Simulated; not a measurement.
V2H: convergence with k mesh

Input of the first run (k mesh 3 × 3 × 2); the others differ in this setting and in those tied to it:

Contents of input.yaml:

```yaml
crystal:
  lattice:
    - [2.23, -1.5, 0.0]
    - [2.23, 1.5, 0.0]
    - [-0.4274720562, 0.0, 4.4394670447]
  atoms:
    - { symbol: V, position: [0.241818, 0.255222, 0.239414], spin: 2.0 }
    - { symbol: V, position: [0.737462, 0.732387, 0.74573], spin: 2.0 }
    - { symbol: H, position: [0.496689, 0.509595, 0.002799] }
hamiltonian:
  xc: pbesol
  pseudopotentials: { kind: paw }
magnetization:
  spin_polarized: true
kpoints:
  mp_grid: { grid: [3, 3, 2] }
scf:
  occupations: { method: gaussian, width: 0.1 }
output:
  forces: true
  stress: true
  eigenvalues: true
```

Potentials or basis: built-in PAW.

Command:

```sh
$ dft run input.yaml --threads 2 --pin off --max-ram 5632MiB --backend cpu --events-out ev --progress --plain --runs-dir out
```

The cell isn't the ideal one: atoms moved at random, drawn with an rms of 0.05 Å.

Hardware: 2 threads of Arm Neoverse V2 (shared host).

The values tried are 3 × 3 × 2, 4 × 4 × 3, 5 × 5 × 3, 6 × 6 × 4, 8 × 8 × 5, 10 × 10 × 6, 12 × 12 × 7, 15 × 15 × 8, 17 × 17 × 10, loosest first. From which on does the energy stay within 1 meV/atom of the tightest run that finished?

From 10 × 10 × 6 on.

| k mesh | energy less the tightest run, at zero smearing (meV/atom) | pressure (GPa) | largest force (eV/Å) | SCF cycles | CPU time (s) | peak memory (GiB) |
| --- | --- | --- | --- | --- | --- | --- |
| 3 × 3 × 2 | -52.00 | -6.87 | 2.461 | 15 | 2.6 | 0.28 |
| 4 × 4 × 3 | 7.56 | -6.48 | 2.323 | 14 | 4.6 | 0.31 |
| 5 × 5 × 3 | 20.79 | -6.38 | 2.289 | 14 | 6.6 | 0.33 |
| 6 × 6 × 4 | 1.88 | -6.22 | 2.390 | 14 | 11 | 0.38 |
| 8 × 8 × 5 | -1.24 | -6.60 | 2.368 | 13 | 23 | 0.47 |
| 10 × 10 × 6 | 0.95 | -6.34 | 2.368 | 14 | 44 | 0.61 |
| 12 × 12 × 7 | 0.05 | -6.44 | 2.373 | 14 | 73 | 0.82 |
| 15 × 15 × 8 | 0.05 | -6.44 | 2.374 | 14 | 130 | 1.2 |
| 17 × 17 × 10 | 0.00 | -6.46 | 2.371 | 14 | 210 | 1.8 |

Against the tightest run, the pressure stays within 0.1 GPa from 12 × 12 × 7 on; the largest force stays within 0.005 eV/Å from 8 × 8 × 5 on. Meshes of other sizes hit other points, so gaps and Fermi surfaces needn't settle smoothly. The tightest run that finished is the yardstick and may itself not be fully converged.

Caveat, for the tightest run too: the cell's inner coordinates are idealised or old, which leaves forces on the atoms; the PAW data sets come from PBE, with cores solved anew for the run's functional, which leaves a small shift of forces and pressure; the starting moments weren't kept.
